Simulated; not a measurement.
**Hg3Te2Br2: what a change does to the field gradients**

Base: an entry of the Crystallography Open Database (COD) whose atoms were relaxed with PBE, the cell held.

```
CELL_PARAMETERS angstrom
-4.77000 4.77000 4.77000
4.77000 -4.77000 4.77000
4.77000 4.77000 -4.77000
ATOMIC_POSITIONS crystal
Hg 0.25000 0.56308 0.31308
Hg 0.75000 0.93692 0.18692
Hg 0.31308 0.25000 0.56308
Hg 0.18692 0.75000 0.93692
Hg 0.56308 0.31308 0.25000
Hg 0.93692 0.18692 0.75000
Te 0.56309 0.56309 0.56309
Te 0.50000 0.00000 0.93691
Te 0.93691 0.50000 0.00000
Te 0.00000 0.93691 0.50000
Br 0.03591 0.03591 0.03591
Br 0.50000 0.00000 0.46409
Br 0.46409 0.50000 0.00000
Br 0.00000 0.46409 0.50000
```

Sites (sets of like atoms) are named by element and the number of their first atom in this list.

Level of theory: DFT, PBE, plane waves and PAW, scalar-relativistic, 420 eV cutoff, Γ-centred 4×4×4 k-points, Fermi–Dirac smearing 0.02 eV.

Gradients in 10²¹ V/m²:

```tsv
site	atoms	V_zz base	η base	V_zz variant	η variant
Hg1	1, 3, 5	-40.3	0.31	-41.2	0.32
Hg2	2, 4, 6	-40.3	0.31	-39.2	0.36
Te7	7	-10.74	0.00	-13.85	0.00
Te8	8, 9, 10	-10.74	0.00	-9.88	0.47
Br11	11	-9.45	0.00	-10.25	0.00
Br12	12, 13, 14	-9.45	0.00	-9.26	0.20
```

Task: Which change was made?
A. atom 11 (Br) moved by 0.05 Å along (0.050, 0.000, 0.000) Å
B. equal xy, yz and zx engineering shear strains of -3 %, ions at fixed fractional positions
C. volume scaled by 0.98, ions at fixed fractional positions
D. volume scaled by 1.01, ions at fixed fractional positions

Result: B. It leaves 6 symmetry-distinct sites where the base has 3, which no other option does. The largest change of V_zz is on Te7, from -10.74 to -13.85. In per cent, |V_zz| changes by -3 to +2 on Hg, -8 to +29 on Te, -2 to +8 on Br (all sites that start above 0.5). Where |V_zz| stays above 0.1, η moves most on Te8, from 0.00 to 0.47.

Spin–orbit coupling is left out, which by the program's warning shifts gradients at and beside heavy atoms such as Hg by some per cent, and by up to a factor of two.

Timing: 5 timed runs behind this (inputs of 14 atoms) took 60 s to 4.8 min of wall time each (median 1.9 min), on one thread of Arm Neoverse V1. Launch command: `dft run input.yaml --threads 1 --pin off --max-ram 3072MiB --backend cpu --events-out ev --progress --plain --runs-dir out`. The hosts were shared, so the times are rough. The program was a development build.
